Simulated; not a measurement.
# MoF3 (database structure): how the settings move a single-point run, part 2 of 2

Question: which choices in the input matter for MoF3 (database structure)?

Reference level DFT PBE, plane waves, PAW, scalar-relativistic, no spin polarisation. The steps go on from the part before.

## (6) Changing settings: hubbard.sites [{species: Mo, l: d, u_eff: 5.0}], hubbard.double_counting fll, ecutwfc 44.1 Ry, accuracy medium

input.yaml reads:

```yaml
crystal:
  lattice:
    - [2.397849, -4.633842, 0.0]
    - [2.397849, -1.696518, -4.312115]
    - [5.676366, 0.0, 0.0]
  atoms:
    - { symbol: F, position: [0.38, 0.75, 0.75] }
    - { symbol: F, position: [0.12, 0.38, 0.75] }
    - { symbol: F, position: [0.75, 0.12, 0.75] }
    - { symbol: F, position: [0.62, 0.25, 0.25] }
    - { symbol: F, position: [0.88, 0.62, 0.25] }
    - { symbol: F, position: [0.25, 0.88, 0.25] }
    - { symbol: Mo, position: [0.0, 0.0, 0.0] }
    - { symbol: Mo, position: [0.5, 0.5, 0.5] }
  symmetry: { tolerance: 0.0003 }
kpoints:
  mp_grid: { grid: [4, 4, 4], shift: [0, 0, 0] }
magnetization:
  spin_polarized: false
scf:
  occupations: { method: fermi_dirac }
hamiltonian:
  pseudopotentials: { kind: paw }
  xc: pbe
  hubbard: { sites: [{ species: Mo, l: d, u_eff: 5.0 }], double_counting: fll }
basis:
  ecutwfc: "44.1 Ry"
output:
  forces: true
  stress: true
  eigenvalues: true
  write_density: true
  write_potential: true
  elf: true
  volumetric_format: npy
accuracy: medium
```

The run is started by

```
dft run input.yaml --threads 1 --pin off --max-ram 2560MiB --backend cpu --events-out ev --progress --plain --runs-dir out
```

What it wrote:

```text
Warning: crystal.lattice misses the space group found at crystal.symmetry.tolerance 3.0e-4 in a digit that the deck types, which is why this is a warning: making the lattice exact moves one of its numbers by a whole unit of that number's last typed decimal, or more. The operation that it misses by the most changes a squared length by the fraction 2.21e-6. The run uses the lattice that is a stretch of the typed one, with no rotation, onto the one that keeps every operation to a double's rounding (on a very oblique basis the stretch itself rounds by more); the deck's lattice vector that moved farthest moved by 3.13e-6 Å. To run the lattice as typed, set crystal.symmetry.tolerance under 8.71e-7, the least fraction by which an operation that the lattice misses changes a squared length (the same key also sets how far an atom may lie from its image, so lowering it can lose operations that the atoms keep only within it), or set crystal.symmetry.detect: false (a key that needs symmetry detection or time reversal refuses this as the deck is read). crystal.lattice made exact, in Å and degrees: [[2.3978513087815125, -4.633842746189508, -5.745081628272835e-7], [2.3978513087816964, -1.6965188078110471, -4.312113464550296], [5.676368533462125, -1.5172354288227051e-6, -1.0335097932951368e-6]]. Pasted over the deck's crystal.lattice, beside positions in fractional coordinates, it runs the same cell (given as lengths and angles, that cell in the form's own orientation, a rigid turn of the misfit's size from the one run here, for which a checkpoint.post_process_only pass over this run's state can be refused: where this run relaxes nothing, give such a pass this deck's own crystal.lattice, as typed; behind a relaxation, as crystal.lattice, the state's own cell, identity.cell in its checkpoint.json), and a matrix so pasted ends this notice, except on a very skew basis of the lattice, where the rounding of the pasted numbers themselves can read as a misfit: the cell is then moved again, and that move is told again. The lattice as run is in this notice's lattice.as_run_ang field (Run.prep()["deck_notices"] in Python, the deck_notice line of an events file, deck_notices of dft run --dry-run=json, or deck_notices in record.json in the deck's checkpoint.write directory).
Warning: RAYON_NUM_THREADS=1 ignored (pool sized by the plan → 1); use --threads N
F: projections on atomic orbitals take those of the free atom [He] 2s2 2p5, of charge +0.00 (hamiltonian.pseudopotentials.projection_atoms); the dataset's partial waves leave at most 1.6e-8 of an orbital's norm unspanned inside its sphere
Mo: projections on atomic orbitals take those of the free atom [Ar 3d10] 4s2 4p6 4d5 5s1, of charge +0.00 (hamiltonian.pseudopotentials.projection_atoms); the dataset's partial waves leave at most 6.0e-6 of an orbital's norm unspanned inside its sphere
Engine: dft, aarch64-unknown-linux-gnu
Pseudopotentials: kind: paw
Pseudopotential: F, paw, valence charge 7, recommended cutoff 420 eV (normal), F.paw
Pseudopotential: Mo, paw, valence charge 14, recommended cutoff 420 eV (normal), Mo.paw
Functional definition: PBE
  parameter kappa = 0.804
  parameter beta = 0.06672455060314922
  exchange = pbe_x(kappa = kappa, mu = beta*pi^2/3)
  correlation = pbe_c(beta = beta)
Crystal: 8 atoms, lattice volume = 113.423 Å³
Basis set: ecut = 600.0110667240353 eV, 3799 PW (Γ), exchange–correlation on 90×90×96 points (8 copies of the dense FFT grid, shifted against one another)
Bands: 43, of which v1, the nominal top of the filled ones, is band 35 counted from 1 (34 counted from 0)
Symmetry: 12 space group operations
Space group: R-3c (ITA 167), of the structure as read, at distance tolerance 1.5e-3 Å
k-points: 13 of 64
Non-local potential: F, projectors of the file, l = 0: 2, l = 1: 2, l = 2: 1
Non-local potential: Mo, projectors of the file, l = 0: 3, l = 1: 2, l = 2: 2, l = 3: 1
PAW form: soft (Blöchl's): semilocal exchange-correlation on the pseudo side does not see the compensation charge
PAW one-centre angular grid: F, 110 points (default); XC on 64 Gauss nodes
PAW one-centre angular grid: Mo, 590 points (default); XC on 64 Gauss nodes
Initial density: superposition of atomic densities (chi_scale 0.1, normalization cell, long waves of neutral atoms under a Hubbard term (reshape's long-wave potential 0.02 eV rms, cloud 2.11 Å wide))
Initial wavefunctions: pseudopotential atomic-orbital guess
Functional: x = pbe(κ = 0.804, μ = 0.2195149727645171), c = pbe(β = 0.06672455060314922)
SCF iter   1: F=—  HF=-14750.414711 eV  |F-HF|=—  |Δ(HF+E_count)|=         —  Δρ=8.59e-2  dr2=6.67e0  ethr=3.10e-3  ⟨swp⟩=5.9  Hψ=2081  notcnv=0
preconditioner: auto → LDOS  [metal: Δε(μ)=0.012 eV  Ē_g=11.478 eV  σ=0.100 eV  W_gap=0.03  n_scr=26 (ndim 8)  ℏωp=25.6 eV  f_vac=0.109  D(μ)=10.87/eV (n_scr^D=138)  β→1.0]
SCF iter   2: F=—  HF=-14751.192655 eV  |F-HF|=—  |Δ(HF+E_count)|=   7.78e-1  Δρ=5.73e-2  dr2=1.80e0  ethr=3.10e-3  ⟨swp⟩=2.1  Hψ=1056  notcnv=0  defer=1
SCF iter   3: F=—  HF=-14751.628229 eV  |F-HF|=—  |Δ(HF+E_count)|=   4.36e-1  Δρ=5.74e-2  dr2=1.64e0  ethr=2.58e-3  ⟨swp⟩=2.1  Hψ=916  notcnv=0  defer=2
SCF iter   4: F=—  HF=-14752.351216 eV  |F-HF|=—  |Δ(HF+E_count)|=   7.23e-1  Δρ=5.12e-2  dr2=1.14e0  ethr=2.34e-3  ⟨swp⟩=2.0  Hψ=707  notcnv=0  defer=13
SCF iter   5: F=—  HF=-14752.294659 eV  |F-HF|=—  |Δ(HF+E_count)|=   5.66e-2  Δρ=2.80e-2  dr2=2.94e-1  ethr=1.63e-3  ⟨swp⟩=2.7  Hψ=972  notcnv=0  defer=13
SCF iter   6: F=—  HF=-14752.424165 eV  |F-HF|=—  |Δ(HF+E_count)|=   1.30e-1  Δρ=1.73e-2  dr2=1.08e-1  ethr=4.20e-4  ⟨swp⟩=2.0  Hψ=737  notcnv=0  defer=17
SCF iter   7: F=—  HF=-14752.448574 eV  |F-HF|=—  |Δ(HF+E_count)|=   2.44e-2  Δρ=8.12e-3  dr2=3.39e-2  ethr=1.55e-4  ⟨swp⟩=2.5  Hψ=939  notcnv=0  defer=17
SCF iter   8: F=—  HF=-14752.474440 eV  |F-HF|=—  |Δ(HF+E_count)|=   2.59e-2  Δρ=3.87e-3  dr2=5.92e-3  ethr=4.84e-5  ⟨swp⟩=2.0  Hψ=1030  notcnv=0  defer=17
SCF iter   9: F=—  HF=-14752.474790 eV  |F-HF|=—  |Δ(HF+E_count)|=   3.50e-4  Δρ=1.43e-3  dr2=5.77e-4  ethr=8.46e-6  ⟨swp⟩=2.0  Hψ=723  notcnv=0  defer=13
SCF iter  10: F=—  HF=-14752.476169 eV  |F-HF|=—  |Δ(HF+E_count)|=   1.38e-3  Δρ=6.79e-4  dr2=9.54e-5  ethr=8.24e-7  ⟨swp⟩=2.0  Hψ=986  notcnv=0  defer=13
SCF iter  11: F=—  HF=-14752.476551 eV  |F-HF|=—  |Δ(HF+E_count)|=   3.81e-4  Δρ=2.23e-4  dr2=1.49e-5  ethr=1.36e-7  ⟨swp⟩=2.0  Hψ=1016  notcnv=0  defer=13
SCF iter  12: F=—  HF=-14752.476583 eV  |F-HF|=—  |Δ(HF+E_count)|=   3.25e-5  Δρ=9.40e-5  dr2=2.85e-6  ethr=2.13e-8  ⟨swp⟩=2.0  Hψ=981  notcnv=0  defer=13
SCF iter  13: F=—  HF=-14752.476584 eV  |F-HF|=—  |Δ(HF+E_count)|=   8.72e-7  Δρ=5.84e-5  dr2=1.11e-6  ethr=4.07e-9  ⟨swp⟩=2.5  Hψ=912  notcnv=0  defer=13
SCF iter  14: F=-14752.476585 eV  HF=-14752.476585 eV  |F-HF|=3.71e-7  |Δ(HF+E_count)|=   1.12e-6  Δρ=2.06e-5  dr2=9.43e-8  ethr=1.43e-10  ⟨swp⟩=11.9  Hψ=3936  notcnv=0
SCF 1 converged in 14 iterations: F = -14752.476585 eV  dr2 = 9.43e-8
SCF converged after 14 iterations
Free energy (F): -14752.476585 eV
Harris-Foulkes:  -14752.476585 eV  (|F-HF|=3.71e-7)
Internal energy: -14752.253206 eV  (E = F + TS)
E sigma→0 (E₀):  -14752.364896 eV
Entropy (-TS):   -0.223379 eV (-27.922 meV/atom)
Fermi energy:    6.821720 eV
--- Per-component energies (eV) ---
  E_band       = -707.424701
  E_kinetic    = 2113.878730
  E_local      = -6666.519333  (includes V_loc(G=0)·N_el)
  E_nonlocal   = 732.229565
  E_hartree    = 2432.471938
  E_xc         = -837.697048
  E_vxc        = -1060.615113  (∫ρ·V_xc dr)
  E_hubbard    = 7.373815  (on-site DFT+U / exact-exchange correction)
  E_vhub       = -6.440320  (the Hubbard potential's part of the band-sum identity)
  E_paw        = -7607.092138  (= ΣΔE_a)
  E_vpaw       = -684.891746  (= ΣTr[D̂ρ^β])
  E_aug_tail   = 0.002561  (compensation charges beyond the density's cutoff)
  E_ewald      = -4926.901293
  E_smearing   = -0.223379  (= −TS)
  E_closure    = 0.000000  (closes the sum)
  Σ components = -14752.476585   (vs F -14752.476585, Δ=0.00e0)
--- Forces (eV/Å), atoms counted from 1 ---
  atom   1  F      0.05061581    -0.09781495    -0.00000001
  atom   2  F      0.00000000     0.06200344    -0.09102361
  atom   3  F     -0.05061581     0.03581151     0.09102362
  atom   4  F     -0.05061581     0.09781495     0.00000001
  atom   5  F     -0.00000000    -0.06200344     0.09102361
  atom   6  F      0.05061581    -0.03581151    -0.09102362
  atom   7  Mo    -0.00000000     0.00000000    -0.00000000
  atom   8  Mo     0.00000000     0.00000000    -0.00000000
  max |Σ_I F_I| component: 2.78e-17 eV/Å
--- Stress (GPa, compression-positive) ---
        5.553913       0.358884       0.244465
        0.358884       5.046080       0.126502
        0.244465       0.126502       4.946540
  P = ⅓ Tr σ = 5.1822 GPa (51.822 kbar)
--- Band table (eV; the first three rows and the last of 13) ---
  k-point 0: bands = ["-54.7784", "-54.7721", "-29.5004", "-29.3709", "-28.7390", "-28.7390", "-28.6161", "-28.6161", "-17.8341", "-17.3966", "-17.3966", "-17.0909", "-17.0160", "-17.0160", "-1.0413", "-1.0413", "-0.8114", "-0.3590", "-0.3590", "0.1346", "0.4899", "0.4899", "0.6111", "1.4376", "1.6993", "1.8077", "1.8077", "1.9070", "1.9887", "1.9887", "2.0482", "2.0482", "5.5663", "5.5663", "7.2602", "7.2602", "8.6320", "9.6900", "10.3184", "10.5028", "10.5028", "13.1169", "13.1169"]
  k-point 1: bands = ["-54.7776", "-54.7730", "-29.4820", "-29.3905", "-28.7209", "-28.7209", "-28.6339", "-28.6339", "-17.7285", "-17.3401", "-17.3401", "-17.2023", "-17.0711", "-17.0711", "-0.8609", "-0.8609", "-0.5993", "-0.1072", "-0.1072", "0.2144", "0.2144", "0.2745", "0.3720", "1.3837", "1.3837", "1.4636", "1.5404", "1.7936", "1.9516", "1.9516", "2.0775", "2.0775", "5.9685", "5.9685", "7.1523", "7.1523", "8.7872", "9.5011", "10.8037", "10.8037", "10.9839", "12.6701", "12.6701"]
  k-point 2: bands = ["-54.7753", "-54.7753", "-29.4369", "-29.4369", "-28.6773", "-28.6773", "-28.6773", "-28.6773", "-17.4684", "-17.4684", "-17.2048", "-17.2048", "-17.2048", "-17.2048", "-0.3718", "-0.3718", "-0.3718", "-0.3718", "-0.1120", "-0.1120", "0.5644", "0.5644", "0.5644", "0.5644", "0.7508", "0.7508", "1.7238", "1.7238", "2.0141", "2.0141", "2.0141", "2.0141", "6.6859", "6.6859", "6.6859", "6.6859", "9.1243", "9.1243", "11.6710", "11.6710", "11.6710", "11.6710", "12.6215"]
  k-point 12: bands = ["-54.7742", "-54.7742", "-29.4398", "-29.4398", "-28.7157", "-28.7157", "-28.6372", "-28.6372", "-17.5198", "-17.5198", "-17.2574", "-17.2574", "-17.0970", "-17.0970", "-1.0278", "-1.0278", "-0.2549", "-0.2549", "-0.0409", "-0.0409", "0.6913", "0.6913", "1.0157", "1.0157", "1.2591", "1.2591", "1.5523", "1.5523", "1.7367", "1.7367", "1.9887", "1.9887", "6.4173", "6.4173", "6.6256", "6.6256", "9.1899", "9.1899", "10.8960", "10.8960", "12.2465", "12.2465", "14.2908"]
Occupation matrices written to <dir>
```

Run time: 13 s. Hardware: 1 thread of Arm Neoverse V1, shared host; peak memory 0.49 GiB.

Changing the Hubbard U, cutoff and accuracy level moves the energy by +1.14 eV/atom, and the pressure goes from 0.0 to 5.2 GPa and the largest force goes from 0.19 to 0.11 eV/Å. The U term adds an energy of its own, so the shift says nothing about which run is better.

## (7) Side by side

The summary covers parts 1 to 2.

```csv
run,ending,energy change,pressure (GPa),gap (eV),force (eV/Å),cycles,time
reference,converged,0,0.0,0.00,0.19,7,3.8 s
"1: symmetry.detect false, dr2_threshold 1.0e-06, tolerance left out",converged,0.0 meV/atom,0.0,0.00,0.19,6,20 s
"2: xc lda, ecutwfc 800 eV",converged,not comparable,-9.4,0.00,0.56,8,9.1 s
3: preconditioner kerker_dos,converged,0.0 meV/atom,0.0,0.00,0.19,8,5.7 s
"4: hubbard.sites [{species: Mo, l: d, u_eff: 5.0}], hubbard.double_counting fll, ecutwfc 44.1 Ry, accuracy medium",converged,+1.14 eV/atom (U changed: no physical gain or loss),5.2,0.00,0.11,14,13 s
```

Times don't compare one to one where runs were asked for different outputs or read a saved state (see the inputs); cycles may leave out searches for a lower state.

Residual by cycle in the longest SCF loop of each run; runs are numbered as in the table. The quantity is the density residual dr2, in eV.

```csv
cycle,reference,run 1,run 2,run 3,run 4
1,0.00137,0.00137,0.275,0.00137,6.67
2,6.4e-4,6.5e-4,0.0337,6.0e-4,1.8
3,2.8e-4,2.8e-4,0.0132,8.7e-5,1.64
5,3.1e-6,3.0e-6,0.00217,5.1e-6,0.294
6,3.4e-7,3.7e-7,5.6e-5,9.1e-7,0.108
7,3.5e-8,-,1.7e-6,1.6e-7,0.0339
8,-,-,1.9e-8,4.0e-8,0.00592
9,-,-,-,-,5.8e-4
10,-,-,-,-,9.5e-5
12,-,-,-,-,2.8e-6
13,-,-,-,-,1.1e-6
14,-,-,-,-,9.4e-8
```

What this shows: Of the converged runs whose energies compare with the reference's, none moves it noticeably. A changed U is a change of model: its shifts are not errors of convergence. The reference leaves spin out although Mo can carry a moment, so its state need not be the lowest.

The reference has limits of its own: its mesh is coarse for a cell with so small a gap or none.
